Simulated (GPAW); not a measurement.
Runs of GPAW 26.7.0 on SiC. Symmetry: P6_3mc, No. 186, hexagonal system. The conventional cell has a = 3.076 Å, b = 3.076 Å, c = 10.071 Å, α = 90.00°, β = 90.00°, γ = 120.00°. Si (site symmetry 3m) has 4 C at 1.88 to 1.89 Å as nearest neighbours. Around Si (site symmetry 3m) lie 4 C at 1.88 to 1.89 Å. Around C (site symmetry 3m) lie 4 Si at 1.88 to 1.89 Å. Around C (site symmetry 3m) lie 4 Si at 1.88 to 1.89 Å. The cell is a database's computed one.

```csv
task,level,potentials or basis,cell,k mesh,cutoff (eV),smearing,kernel,eta,response ecut,domega0,response k mesh,mesh quality,gap on the mesh (eV)
energy-loss spectrum,BLYP,"PAW data sets generated in the run's folder for this functional, pw",as given,8 × 8 × 2,550,fermi-dirac 0.001 eV,ALDA,0.1 eV,40 eV,0.1 eV,5 × 5 × 3,coarse,2.53
optical spectrum,BLYP,"PAW data sets generated in the run's folder for this functional, pw",as given,8 × 8 × 2,550,fermi-dirac 0.001 eV,LR0.2,0.05 eV,60 eV,0.05 eV,10 × 10 × 3,not flagged,2.53
eps q,LDA,"the program's PAW data sets (release 1.2.1) made for this functional, pw",as given,8 × 8 × 2,650,fermi-dirac 0.001 eV,ALDA,-,50 eV,-,8 × 8 × 4,not flagged,2.17
relaxation of cell and atoms,revPBE+D4,"the program's PAW data sets (release 1.2.1) made for this functional, pw",relaxed,6 × 6 × 2,800,fermi-dirac 0.05 eV,-,-,-,-,-,coarse,2.22
phonons,vdW-DF,"GPAW PAW data sets (gpaw-data 1.2.1), pw",atoms relaxed,6 × 6 × 2,680,fermi-dirac 0.05 eV,-,-,-,-,-,coarse,(a)
```

Alike in all rows: no spin polarisation.

Problem. Estimate the missing entries.

Solution. (a) 2.48.

Caveats: some runs use coarse meshes; an odd mesh through Γ misses points on the zone boundary, where band edges often lie (some runs); the highest transitions drop out of the frequency grid (some runs); the long-wavelength limit can be off by a per cent or two (some runs); spectra need much finer meshes, so this one isn't converged (some runs); independent-particle spectra lack excitons (some runs); the real-space grid changes only in steps as the cell moves (some runs).

Cost: 5 timed runs behind this needed 3.1 to 18 min of wall time each (median 17 min), on one thread of Arm Neoverse V1 or Arm Neoverse V2. For example: revPBE+D4 cell relaxation (8 atoms), 3.1 min; vdW-DF phonon run, 17 min. The times give a sense of scale, and aren't a controlled comparison. The hosts were shared with other jobs, which can slow a run.
